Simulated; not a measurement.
A relaxation computed with an electronic-structure code, from input to last step.

```yaml
crystal:
  lattice:
    - [4.2069461897, 0.0, 0.0]
    - [-2.1034730948, 3.6433222727, 0.0]
    - [0.0, 0.0, 5.5978816425]
  atoms:
    - { symbol: Pt, position: [0.0, 0.0, 0.0] }
    - { symbol: Pt, position: [0.0, 0.0, 0.5] }
    - { symbol: Sb, position: [0.3333333333, 0.6666666667, 0.25] }
    - { symbol: Sb, position: [0.6666666667, 0.3333333333, 0.75] }
basis:
  ecutwfc: 420
kpoints:
  mp_grid: { grid: [12, 12, 8] }
hamiltonian:
  xc: pbe
scf:
  occupations: { method: gaussian, width: 0.1 }
output:
  forces: true
  stress: true
  eigenvalues: true
relax:
  adjacent_minimum: "off"
  f_tol: 0.01
  max_steps: 60
  cell: { stress_tol: 0.1 }
```

```bash
dft run input.yaml --threads 1 --pin off --max-ram 2560MiB --backend cpu --events-out ev --progress --plain --runs-dir out
```

Computed with DFT PBE, scalar-relativistic, plane waves, PAW.

Of 5 frames 4 are shown, positions in Å and forces in eV/Å; the SCF threshold varies from step to step. Steps run on the plane waves of an earlier cell, with a Pulay correction in the pressure. The basis is chosen afresh for the last frame, the zero of the energies, and at times for earlier ones too; energy and pressure can step there, also at an unchanged geometry. Where two frames share a geometry here, they differ by under 2 meV/atom and 0.3 GPa.

```xyz
4
Lattice="4.2069 0.0000 0.0000 -2.1035 3.6433 0.0000 0.0000 0.0000 5.5979" Properties=species:S:1:pos:R:3:forces:R:3 pbc="T T T" step=1 free_energy_over_end_meV_per_atom=1.02 pressure_GPa=0.00
Pt    0.0000    0.0000    0.0000    0.0000    0.0000    0.0000
Pt    0.0000    0.0000    2.7989    0.0000    0.0000    0.0000
Sb    0.0000    2.4289    1.3995    0.0000    0.0000    0.0000
Sb    2.1035    1.2144    4.1984    0.0000    0.0000    0.0000
4
Lattice="4.2407 0.0000 0.0000 -2.1203 3.6725 0.0000 0.0000 0.0000 5.5142" Properties=species:S:1:pos:R:3:forces:R:3 pbc="T T T" step=2 free_energy_over_end_meV_per_atom=0.46 pressure_GPa=0.12
Pt    0.0000    0.0000    0.0000    0.0000    0.0000    0.0000
Pt    0.0000    0.0000    2.7571    0.0000    0.0000    0.0000
Sb    0.0000    2.4484    1.3786    0.0000    0.0000    0.0000
Sb    2.1203    1.2242    4.1357    0.0000    0.0000    0.0000
4
Lattice="4.2282 0.0000 0.0000 -2.1141 3.6617 0.0000 0.0000 0.0000 5.5512" Properties=species:S:1:pos:R:3:forces:R:3 pbc="T T T" step=3 free_energy_over_end_meV_per_atom=0.01 pressure_GPa=-0.09
Pt    0.0000    0.0000    0.0000    0.0000    0.0000    0.0000
Pt    0.0000    0.0000    2.7756    0.0000    0.0000    0.0000
Sb    0.0000    2.4411    1.3878    0.0000    0.0000    0.0000
Sb    2.1141    1.2206    4.1634    0.0000    0.0000    0.0000
4
Lattice="4.2279 0.0000 0.0000 -2.1140 3.6615 0.0000 0.0000 0.0000 5.5476" Properties=species:S:1:pos:R:3:forces:R:3 pbc="T T T" step=5 free_energy_over_end_meV_per_atom=0.00 pressure_GPa=0.01
Pt    0.0000    0.0000    0.0000    0.0000    0.0000    0.0000
Pt    0.0000    0.0000    2.7738    0.0000    0.0000    0.0000
Sb    0.0000    2.4410    1.3869    0.0000    0.0000    0.0000
Sb    2.1140    1.2205    4.1607    0.0000    0.0000    0.0000
```

The run took 75 s on 1 thread of Arm Neoverse V1 (shared host), peak memory 0.52 GiB.

Spin–orbit coupling is left out, which can shift energies with elements as heavy as these.